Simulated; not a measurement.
# MgCdTe2 under strain

All numbers below come from an electronic-structure code, DFT PBE, scalar-relativistic, plane waves, PAW. (420 eV cutoff, 6×6×4 k-mesh, Gaussian smearing of 0.02 eV, no spin polarisation)

Starting point, cell and atoms relaxed:

```xyz
4
Lattice="4.6495 0.0000 0.0000 0.0000 4.6495 0.0000 0.0000 0.0000 6.5383" Properties=species:S:1:pos:R:3 pbc="T T T"
Mg    2.3247    2.3247    3.2691
Cd    0.0000    0.0000    0.0000
Te    0.0000    2.3247    1.6744
Te    2.3247    0.0000    4.8639
```

Deformation: biaxial strain in the a-b plane, with the length and tilt of c and the atoms relaxed, all within the symmetry that the strain leaves. Energies are extrapolated to zero smearing. Gaps are Kohn–Sham gaps over the whole zone.

Spin-orbit coupling is left out, which matters for the bands and energies of heavy elements.

| strain (%) | ΔE (meV/atom) | a (Å) | b (Å) | c (Å) | gap (eV) |
| --- | --- | --- | --- | --- | --- |
| -6.0 | 33.3 | 4.370 | 4.370 | 7.027 | 1.32 |
| -4.0 | 14.2 | 4.463 | 4.463 | 6.869 | 1.37 |
| -2.0 | 3.4 | 4.556 | 4.556 | 6.707 | 1.38 |
| +0.0 | 0.0 | 4.649 | 4.649 | 6.538 | 1.38 |
| +2.0 | 3.1 | 4.742 | 4.742 | 6.361 | 1.28 |
| +4.0 | 11.9 | 4.835 | 4.835 | 6.178 | 1.14 |
| +6.0 | 25.7 | 4.928 | 4.928 | 5.985 | 1.00 |

(1) What stiffness (1/V) d²E/dε² at zero strain does a cubic fit over all points give?

(2) How does the free axis c answer a small strain?

(3) How fast does the gap move with strain on either side?

Results:

(1) A cubic fit gives (1/V) d²E/dε² = 74 GPa at zero strain (twice the biaxial modulus).

(2) Between the innermost points its strain is -1.32 times the applied one.

(3) -2 meV per percent on the compressed side and -50 meV per percent on the stretched side; it is direct at -2.0 %, direct at zero and direct at +2.0 %.

Cost: 7 runs of about 8.4 core-minutes in all, on Arm Neoverse V2 (shared hosts).